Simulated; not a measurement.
A relaxation computed with an electronic-structure code, from input to last step.

```yaml
crystal:
  lattice:
    - [-1.811793613, 1.811793613, 4.1268654243]
    - [1.811793613, -1.811793613, 4.1268654243]
    - [1.811793613, 1.811793613, -4.1268654243]
  atoms:
    - { symbol: Ta, position: [0.0, 0.0, 0.0] }
    - { symbol: Ga, position: [0.75, 0.25, 0.5] }
    - { symbol: Ga, position: [0.25, 0.75, 0.5] }
    - { symbol: Ga, position: [0.5, 0.5, 0.0] }
basis:
  ecutwfc: 420
kpoints:
  mp_grid: { grid: [16, 16, 16] }
hamiltonian:
  xc: pbesol
scf:
  occupations: { method: gaussian, width: 0.1 }
output:
  forces: true
  stress: true
  eigenvalues: true
relax:
  adjacent_minimum: "off"
  f_tol: 0.01
  max_steps: 30
  cell: { stress_tol: 0.1, fix: [volume] }
```

```bash
dft run input.yaml --threads 1 --pin off --max-ram 2560MiB --backend cpu --events-out ev --progress --plain --runs-dir out
```

Theory: DFT PBEsol, scalar-relativistic, plane waves, PAW.

The volume is held at 0.88 times that of the relaxed cell.

Of 3 frames 3 are shown, positions in Å and forces in eV/Å; the SCF threshold varies from step to step. Steps run on the plane waves of an earlier cell, with a Pulay correction in the pressure. The basis is chosen afresh for the last frame, the zero of the energies, and at times for earlier ones too; energy and pressure step there, also at an unchanged geometry.

```xyz
4
Lattice="-1.8118 1.8118 4.1269 1.8118 -1.8118 4.1269 1.8118 1.8118 -4.1269" Properties=species:S:1:pos:R:3:forces:R:3 pbc="T T T" step=1 free_energy_over_end_meV_per_atom=0.01 pressure_GPa=24.31
Ta    0.0000    0.0000    0.0000    0.0000    0.0000    0.0000
Ga    0.0000    1.8118    2.0634    0.0000    0.0000    0.0000
Ga    1.8118    0.0000    2.0634    0.0000    0.0000    0.0000
Ga    0.0000    0.0000    4.1269    0.0000    0.0000    0.0000
4
Lattice="-1.8125 1.8125 4.1236 1.8125 -1.8125 4.1236 1.8125 1.8125 -4.1236" Properties=species:S:1:pos:R:3:forces:R:3 pbc="T T T" step=2 free_energy_over_end_meV_per_atom=0.00 pressure_GPa=24.30
Ta    0.0000    0.0000    0.0000    0.0000    0.0000    0.0000
Ga    0.0000    1.8125    2.0618    0.0000    0.0000    0.0000
Ga    1.8125    0.0000    2.0618    0.0000    0.0000    0.0000
Ga    0.0000    0.0000    4.1236    0.0000    0.0000    0.0000
4
Lattice="-1.8125 1.8125 4.1236 1.8125 -1.8125 4.1236 1.8125 1.8125 -4.1236" Properties=species:S:1:pos:R:3:forces:R:3 pbc="T T T" step=3 free_energy_over_end_meV_per_atom=0.00 pressure_GPa=24.30
Ta    0.0000    0.0000    0.0000    0.0000    0.0000    0.0000
Ga    0.0000    1.8125    2.0618    0.0000    0.0000    0.0000
Ga    1.8125    0.0000    2.0618    0.0000    0.0000    0.0000
Ga    0.0000    0.0000    4.1236    0.0000    0.0000    0.0000
```

Time: 99 s on 1 thread of Arm Neoverse V2, with other jobs on the host, peak memory 0.72 GiB.

Spin–orbit coupling is left out, which can shift energies with elements as heavy as these.